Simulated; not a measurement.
The following input was run with an electronic-structure code.

```yaml
crystal:
  lattice:
    - [3.8564360962, 0.0, 0.0]
    - [0.0, 3.8564360962, 0.0]
    - [0.0, 0.0, 3.8564360962]
  atoms:
    - { symbol: Cd, position: [0.0, 0.0, 0.0] }
    - { symbol: Ni, position: [0.0, 0.5, 0.5] }
    - { symbol: Ni, position: [0.5, 0.0, 0.5] }
    - { symbol: Ni, position: [0.5, 0.5, 0.0] }
    - { symbol: "N", position: [0.5, 0.5, 0.5] }
basis:
  ecutwfc: 420
kpoints:
  mp_grid: { grid: [10, 10, 10] }
  band_path:
    path:
      - [[0.0, 0.0, 0.0], [0.0, 0.5, 0.0], [0.5, 0.5, 0.0], [0.0, 0.0, 0.0], [0.5, 0.5, 0.5], [0.0, 0.5, 0.0]]
      - [[0.5, 0.5, 0.5], [0.5, 0.5, 0.0]]
    npoints: 14
hamiltonian:
  xc: pbe
scf:
  occupations: { method: gaussian, width: 0.1 }
output:
  forces: true
  stress: true
  eigenvalues: true
  populations: true
  dos: { projected: true, de: 0.02, nscf_kmesh: { grid: [15, 15, 15] } }
  bader: true
```

It can be run as
```bash
dft run input.yaml --threads 1 --pin off --backend cpu --events-out ev --progress --plain --runs-dir out  # memory cap (--max-ram) not shown
```

The calculation used DFT PBE, scalar-relativistic, plane waves, PAW.

From the run's log, abridged:

```
Pseudopotentials: kind: paw
Pseudopotential: Cd, paw, valence charge 20, recommended cutoff 420 eV (normal)
Pseudopotential: Ni, paw, valence charge 18, recommended cutoff 420 eV (normal)
Pseudopotential: N, paw, valence charge 5, recommended cutoff 420 eV (normal)
Functional definition: PBE
Crystal: 5 atoms, lattice volume = 57.353 Å³
Basis set: ecut = 420 eV, 1141 PW (Γ), exchange–correlation on 54×54×54 points (8 copies of the dense FFT grid, shifted against one another)
Bands: 48, of which v1, the nominal top of the filled ones, is band 40 counted from 1 (39 counted from 0)
Symmetry: 48 space group operations
Space group: Pm-3m (ITA 221), of the structure as read, at distance tolerance 3.9e-5 Å
k-points: 56 of 1000
Initial density: superposition of atomic densities (neutral atoms: chi_scale 0, normalization atom), corrected by the library's trained network
Initial wavefunctions: pseudopotential atomic-orbital guess
Functional: x = pbe(κ = 0.804, μ = 0.21951497), c = pbe(β = 0.06672455)
SCF iter   1: F=—  HF=-26157.920766 eV  |F-HF|=—  |Δ(HF+E_count)|=         —  Δρ=5.15e-3  dr2=1.22e-2  ethr=1.77e-3  ⟨swp⟩=5.9  Hψ=8596  notcnv=0  defer=30
SCF iter   2: F=—  HF=-26157.919374 eV  |F-HF|=—  |Δ(HF+E_count)|=   1.39e-3  Δρ=2.62e-3  dr2=4.16e-3  ethr=1.55e-5  ⟨swp⟩=2.1  Hψ=5087  notcnv=0  defer=32
SCF iter   3: F=—  HF=-26157.918600 eV  |F-HF|=—  |Δ(HF+E_count)|=   7.74e-4  Δρ=7.65e-4  dr2=2.74e-4  ethr=5.27e-6  ⟨swp⟩=2.0  Hψ=3313  notcnv=0  defer=32
SCF iter   4: F=—  HF=-26157.918532 eV  |F-HF|=—  |Δ(HF+E_count)|=   6.77e-5  Δρ=2.80e-4  dr2=5.66e-5  ethr=3.47e-7  ⟨swp⟩=2.0  Hψ=3393  notcnv=0  defer=32
SCF iter   5: F=—  HF=-26157.918635 eV  |F-HF|=—  |Δ(HF+E_count)|=   1.03e-4  Δρ=9.69e-5  dr2=6.64e-6  ethr=7.16e-8  ⟨swp⟩=1.9  Hψ=3122  notcnv=0  defer=32
SCF iter   6: F=—  HF=-26157.918634 eV  |F-HF|=—  |Δ(HF+E_count)|=   1.18e-6  Δρ=2.12e-5  dr2=3.76e-7  ethr=8.40e-9  ⟨swp⟩=2.0  Hψ=3089  notcnv=0  defer=32
SCF iter   7: F=-26157.918633 eV  HF=-26157.918633 eV  |F-HF|=1.70e-8  |Δ(HF+E_count)|=   5.04e-8  Δρ=9.44e-6  dr2=3.37e-8  ethr=1.27e-10  ⟨swp⟩=8.4  Hψ=11394  notcnv=0
SCF 1 converged in 7 iterations: F = -26157.918633 eV  dr2 = 3.37e-8
SCF converged after 7 iterations
Free energy (F): -26157.918633 eV
Harris-Foulkes:  -26157.918633 eV  (|F-HF|=1.70e-8)
Internal energy: -26157.904321 eV  (E = F + TS)
E sigma→0 (E₀):  -26157.911477 eV
Entropy (-TS):   -0.014312 eV (-2.862 meV/atom)
Fermi energy:    17.252446 eV
--- Per-component energies (eV) ---
  E_band       = -1196.911199
  E_kinetic    = 1485.684246
  E_local      = -13664.436093  (includes V_loc(G=0)·N_el)
  E_nonlocal   = 2000.794415
  E_hartree    = 5881.450743
  E_xc         = -490.692105
  E_vxc        = -625.590944  (∫ρ·V_xc dr)
  E_paw        = -9111.177256  (= ΣΔE_a)
  E_vpaw       = -2156.251147  (= ΣTr[D̂ρ^β])
  E_aug_tail   = 0.001675  (compensation charges beyond the density's cutoff)
  E_ewald      = -12259.529945
  E_smearing   = -0.014312  (= −TS)
--- Forces (eV/Å), atoms counted from 1 ---
  atom   1  Cd     0.00000000     0.00000000     0.00000000
  atom   2  Ni     0.00000000     0.00000000     0.00000000
  atom   3  Ni     0.00000000     0.00000000     0.00000000
  atom   4  Ni     0.00000000     0.00000000     0.00000000
  atom   5  N      0.00000000     0.00000000     0.00000000
--- Stress (GPa, compression-positive) ---
        0.014437       0.000000       0.000000
        0.000000       0.014437       0.000000
        0.000000       0.000000       0.014437
  P = ⅓ Tr σ = 0.0144 GPa (0.144 kbar)
--- Band table (eV; the first three rows and the last of 56) ---
  k-point 0: bands = ["-85.8032", "-85.7931", "-85.7931", "-85.3481", "-46.6333", "-46.6333", "-46.6333", "-46.4052", "-46.4052", "-46.4052", "-46.0077", "-46.0077", "-46.0077", "-46.0060", "-46.0060", "-46.0060", "0.3932", "8.3014", "8.3014", "8.5745", "8.5745", "8.5745", "9.7919", "12.3440", "12.3440", "12.3440", "14.3579", "14.3579", "14.3579", "15.0224", "15.0224", "15.7943", "15.7943", "16.2491", "16.2491", "16.2491", "16.6525", "16.6525", "16.6525", "16.8869", "18.5331", "21.0986", "21.0986", "21.0986", "23.1381", "23.1381", "28.0449", "28.0449"]
  k-point 1: bands = ["-85.8030", "-85.7933", "-85.7931", "-85.3482", "-46.6332", "-46.6332", "-46.6332", "-46.4050", "-46.4050", "-46.4049", "-46.0083", "-46.0078", "-46.0078", "-46.0062", "-46.0062", "-46.0061", "0.4316", "8.3118", "8.3268", "8.5690", "8.5690", "8.5786", "9.8200", "12.1266", "12.3152", "12.3152", "14.3575", "14.4001", "14.4001", "14.9663", "15.0603", "15.7917", "15.8622", "16.2057", "16.2057", "16.2400", "16.6525", "16.6574", "16.6574", "16.8536", "18.6057", "20.5510", "21.2257", "21.2257", "23.1662", "23.7787", "27.6246", "27.8345"]
  k-point 2: bands = ["-85.8024", "-85.7939", "-85.7931", "-85.3482", "-46.6330", "-46.6330", "-46.6329", "-46.4045", "-46.4045", "-46.4040", "-46.0099", "-46.0081", "-46.0081", "-46.0066", "-46.0066", "-46.0061", "0.5354", "8.3393", "8.3817", "8.5545", "8.5545", "8.5893", "9.8580", "11.7459", "12.2475", "12.2475", "14.3564", "14.4928", "14.4928", "14.7387", "15.1697", "15.7842", "15.8993", "16.1102", "16.1102", "16.2161", "16.6527", "16.6737", "16.6737", "16.7565", "18.7904", "19.7931", "21.5572", "21.5572", "23.2548", "24.9098", "26.7290", "27.3412"]
  k-point 55: bands = ["-85.7964", "-85.7964", "-85.7964", "-85.3482", "-46.6851", "-46.6054", "-46.6054", "-46.4085", "-46.4085", "-46.4085", "-46.0263", "-46.0263", "-46.0263", "-45.9869", "-45.9869", "-45.9869", "1.6922", "8.0627", "8.0627", "8.0627", "8.8508", "8.8508", "10.1867", "10.1867", "10.1867", "12.8052", "15.3485", "15.3485", "15.3485", "15.3585", "15.3585", "15.3585", "15.8278", "15.8278", "15.8278", "16.4156", "16.4156", "16.6945", "16.6945", "16.6945", "18.2589", "18.2589", "18.2589", "20.3009", "25.3527", "25.3527", "25.3527", "26.6780"]
--- Löwdin populations: 5 sites ---
  site symbol q [e]
     0     Cd     19.0681
     1     Ni     17.6807
     2     Ni     17.6807
     3     Ni     17.6807
     4      N      5.9031
  spilling = 0.012489 (of n_electrons = 79.000000)
--- Bader charges: 5 sites ---
  site symbol charge [e]  shift [e]
     0     Cd      0.2209     0.0003
     1     Ni      0.3228     0.0044
     2     Ni      0.3228     0.0044
     3     Ni      0.3228     0.0044
     4      N     -1.1894     0.0134
  estimated error of the sums over rays = 4.9e-4 e
```

The run converged.

Timing: the PBE single point behind this (5 atoms in its input) took 54 s of wall time on one thread (processor not recorded). The program was a development build.
